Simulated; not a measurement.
**4 guesses for Cd2SeS and where they end**

Computed with DFT PBE, scalar-relativistic, plane waves, PAW. All cells share a 420 eV cutoff and Γ-centred k meshes spaced at most about 0.3 Å⁻¹ (about 0.25 or finer for metals, 2π included). No spin polarisation in the final relaxations.

Each guess was relaxed in cell and atoms at zero pressure, within the symmetry of its start. All energies are static (0 K, no zero-point motion). Coordination counts S or Se atoms around Cd (for each partner element, those within 1.25 times its shortest distance or 1.15 times the sum of covalent radii, where it is the nearest in units of that sum or under 1.3; a plus sign parts groups by distance over the sum of covalent radii; a slash parts the counts of unlike sites).

```
guess                 made from  start group  V start (Å³/atom)  end group  V end (Å³/atom)  coordination at the end  gap on mesh (eV)  E over the lowest end (meV/atom)
    1               random cell          R3m               27.2          ?                ?                        ?                 ?                                 ?
    2               random cell       P4/mmm               27.0     P4/mmm             23.7                   Cd 2+4                 0                               518
    3  a Materials Project cell         P3m1               28.0       P3m1             27.8                     Cd 4              0.68                                 0
    4               random cell         C2/m               30.4       C2/m             25.0                   Cd 3+2                 0                               590
```

Guess 1 as it starts:

```cif
data_structure
_symmetry_space_group_name_H-M 'R3m:H'
_symmetry_Int_Tables_number 160
_cell_length_a 5.5801
_cell_length_b 5.5801
_cell_length_c 12.0967
_cell_angle_alpha 90.000
_cell_angle_beta 90.000
_cell_angle_gamma 120.000
_cell_volume 326.20
loop_
_atom_site_label
_atom_site_type_symbol
_atom_site_symmetry_multiplicity
_atom_site_Wyckoff_symbol
_atom_site_fract_x
_atom_site_fract_y
_atom_site_fract_z
_atom_site_occupancy
Cd1 Cd 3 a 0.33333 0.66667 0.63953 1
Cd2 Cd 3 a 0.33333 0.66667 0.33183 1
Se1 Se 3 a 0.33333 0.66667 0.15383 1
S1 S 3 a 0.33333 0.66667 0.97609 1
```

Question: Predict the end of this guess and its energy over the lowest end.

Answer: It ends in space group R3m (No. 160), with a = 4.329 Å, c = 24.918 Å, 33.7 Å³/atom and a gap of 1.25 eV. It lies 215 meV/atom over the lowest end, above guess 3 and below guess 2. Counting S or Se atoms around Cd, this end has Cd 3/3+1 and the lowest (guess 3) has Cd 4.

```yaml
crystal:
  lattice:
    - [2.16450, 1.24967, 8.30614]
    - [-2.16450, 1.24967, 8.30614]
    - [0.00000, -2.49935, 8.30614]
  atoms:
    - { symbol: Cd, position: [0.89338, 0.89338, 0.89338] }
    - { symbol: Cd, position: [0.66124, 0.66124, 0.66124] }
    - { symbol: Se, position: [0.53484, 0.53484, 0.53484] }
    - { symbol: S, position: [0.34515, 0.34515, 0.34515] }
```

The zero of energy is the elements' standard structures at the same level; no fitted shifts are applied.

Question: Is the lowest end bound against the elements?

Answer: Yes: its formation energy is −0.637 eV/atom. It lies below the elements, which doesn't yet make it stable against other compounds or structures.

Weakly bound directions are ill-defined at this level, which has no dispersion term (R3m), and this can change margins and order among such cells. Kohn–Sham gaps at this level usually fall short of measured ones. The reference forms of S and Se are held partly by dispersion forces, which this level lacks. With atoms moved at random, P3m1 came back. Other cells relaxed within their symmetry can be saddle points. Some types were kept out of the candidates beforehand, so the set may lack a known form.

Timing: 4 of the runs behind this (PBE cell relaxation; inputs of 4 atoms) took 16 s to 4.4 min of wall time each, on one thread of Intel Xeon 6975P-C (Granite Rapids). Launch command: `dft run input.yaml --threads 1 --pin off --max-ram 2560MiB --backend cpu --events-out ev --progress --plain --runs-dir out`. The hosts were shared, so the times are rough. The program was a development build.
